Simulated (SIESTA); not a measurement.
## AgI under changes of volume

One of the cells (29.218 Å³/atom); the others are scaled copies at fixed shape and fractional positions:

```xyz
2
Lattice="3.8805 0.0000 0.0000 0.0000 3.8805 0.0000 0.0000 0.0000 3.8805" Properties=species:S:1:pos:R:3 pbc="T T T"
I     1.9403    1.9403    1.9403
Ag    0.0000    0.0000    0.0000
```

Measurements of this composition are mostly on another form, of space group No. 229.

```yaml
Program: SIESTA 5.4.2
Functional: PBE
Potentials_or_basis: PseudoDojo 0.4 standard (PBE files)
Basis: DZP (energy shift 0.002 Ry)
Grid_cutoff: 800 Ry
Energy_shift: 0.002 Ry
k_mesh: 7 × 7 × 7
Occupations: fermi-dirac, width 0.05 eV
Spin: no spin polarisation
```

| volume (Å³/atom) | energy over the lowest point (meV/atom) | pressure (GPa) |
| --- | --- | --- |
| 26.926 | 14.66 | 2.8 |
| 27.499 | 6.45 | 1.8 |
| 28.072 | 1.51 | 1.0 |
| 29.218 | 0.00 | -0.4 |
| 29.790 | 2.76 | -1.1 |
| 30.363 | ? | ? |

Question: What does the run at 30.363 Å³/atom give?

Answer: Energy over the lowest point 7.55 meV/atom; pressure -1.6 GPa.

Worked out: A Birch-Murnaghan fit of order 3 (a polynomial in V^(-2/3)) to the other rows has its minimum at 28.81 Å³/atom with B0 = V·E''(V) = 35 GPa and B' = 5.3. It gives 7.51 meV/atom at 30.363 Å³/atom, against the run's 7.55, and -dE/dV = -1.6 GPa, against -1.6.

Energies are extrapolated to zero smearing.

Caveats: semicore shells carry a single zeta, which can move pressures by several GPa and volumes by a few percent; the basis of atomic orbitals isn't converged, which shifts pressures, moduli and gaps.

Run times: 6 timed runs behind this (PBE single point; inputs of 2 atoms) took 32 to 38 s of wall time each (median 36 s), on one thread of Intel Xeon Platinum 8488C (Sapphire Rapids). Launch command: `siesta AgI.fdf > AgI.out 2>&1`. The hosts were shared with other jobs, which can slow a run.
